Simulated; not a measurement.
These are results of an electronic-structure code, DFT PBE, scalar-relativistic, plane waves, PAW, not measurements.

Cutoff 420 eV; k points 6×6×6 on the computed 4-atom cell (Γ-centred); Gaussian smearing, width 0.10 eV; no spin polarisation.

Structure with the computed forces (eV/Å) in the last three columns:

```xyz
4
Lattice="6.8459 0.0000 0.0000 0.0000 7.2744 0.0000 0.0000 0.0000 6.8459" Properties=species:S:1:pos:R:3:forces:R:3 pbc="T T T" pressure_GPa=0.07
K     0.0000    0.0000    0.0000    0.0000    0.0000    0.0000
Rb    0.0000    3.8533    3.4229    0.0000   -0.0700    0.0000
Rb    3.4229    0.0000    3.4229    0.0000    0.0000    0.0000
Rb    3.4229    3.4211    0.0000    0.0000    0.0700    0.0000
```

Stress tensor (GPa, compression positive):

```
0.11 0.00 0.00
0.00 0.00 0.00
0.00 0.00 0.11
```

The PBE single point behind this (4 atoms in its input) took 10 s (wall time) on one thread (processor not recorded). The program was a development build.
